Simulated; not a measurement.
Crystal: Rh.

```
Rh
1.0
     2.69174    0.00000    0.00000
    -1.34587    2.33112    0.00000
     0.00000    0.00000    8.79807
Rh
4
Direct
  0.66667 0.33333 0.75000
  0.00000 0.00000 0.50000
  0.33333 0.66667 0.25000
  0.00000 0.00000 0.00000
```

This isn't the form of Rh at room conditions, which is fcc.

Base run:

| Property | Result |
| --- | --- |
| Program | unnamed code |
| Functional | PBEsol |
| Potentials or basis | all-electron LAPW, scalar-relativistic |
| Cutoff | 276 eV |
| Density cutoff | 1105 eV |
| Basis error allowed | 0.001 eV/atom |
| k mesh | 11 × 11 × 3 |
| Occupations | fermi-dirac, width 0.05 eV |
| Spin | no spin polarisation |

Its results: pressure -5.6 GPa.

After a change of settings the same cell gave: pressure -1.1 GPa. Which change was it?
A. functional from PBEsol to r2SCAN; basis error allowed from 0.001 eV/atom to 0.002 eV/atom
B. basis error allowed from 0.001 eV/atom to 0.002 eV/atom
C. functional from PBEsol to LDA; basis error allowed from 0.001 eV/atom to 0.002 eV/atom

A.

Not every run made on this cell is shown here.

Wall time of the runs with 4 atoms in the input: PBEsol band structure, 23 s; LDA band structure, 23 s; PBEsol single point, 23 s; r2SCAN band structure, 26 s. They ran on 2 threads of Arm Neoverse V2 or Intel Xeon Platinum 8488C (Sapphire Rapids). Each time covers all that its run computed. The hosts were shared, and the program was a development build.
